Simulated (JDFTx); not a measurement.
## PbO (Litharge): single point with LDA

PbO (Litharge):

```
Pb O
1.0
     3.99000    0.00000    0.00000
     0.00000    3.99000    0.00000
     0.00000    0.00000    5.01000
Pb O
2 2
Direct
  0.50000 0.00000 0.76000
  0.00000 0.50000 0.24000
  0.50000 0.50000 0.00000
  0.00000 0.00000 0.00000
```

```
Program             : JDFTx 1.7.0 (patched build)
Task                : single point
Functional          : LDA
Potentials or basis : PseudoDojo-SR-LDA-0.4.1-standard with smoothed tails
Cutoff              : 1143 eV
Density cutoff      : 9143 eV
k mesh              : 7 × 7 × 6
Occupations         : gaussian, width 0.05 eV
Spin                : no spin polarisation
```

| Item | Value |
| --- | --- |
| Pressure | -3.3 GPa |
| Largest force | 0.550 eV/Å |
| Band gap on the k mesh | 1.38 eV, indirect (least direct gap 2.27 eV) |
| Loewdin charges | Pb +0.75; O -0.70 e |

Forces in eV/Å, atoms in the order of the input:
```
Pb   0.000  0.000  0.550
Pb   0.000  0.000 -0.550
O    0.000  0.000  0.000
O    0.000  0.000  0.000
```

Levels at points of the mesh, in eV from the valence-band top:
| k point | band 16 | band 17 | band 18 | band 19 | band 20 | band 21 | band 22 | band 23 | band 24 |
| --- | --- | --- | --- | --- | --- | --- | --- | --- | --- |
| (0.00, 0.00, 0.00) | -4.15 | -1.61 | -1.53 | -1.53 | 0.00 | 2.35 | 5.48 | 5.50 | 5.50 |
| (0.00, 0.00, 0.50) | -3.98 | -1.65 | -1.56 | -1.56 | -0.90 | 1.89 | 3.87 | 3.87 | 4.21 |

Wall time 5 min on 1 thread of Arm Neoverse V2 (shared host), peak memory 0.45 GiB.

Caveat: spin-orbit coupling is left out, which as a rule narrows the gap of such compounds by several tenths of an eV; an odd mesh through Γ misses points on the zone boundary, where band edges often lie. A hybrid or GW would open this gap; LDA tends to underestimate it.
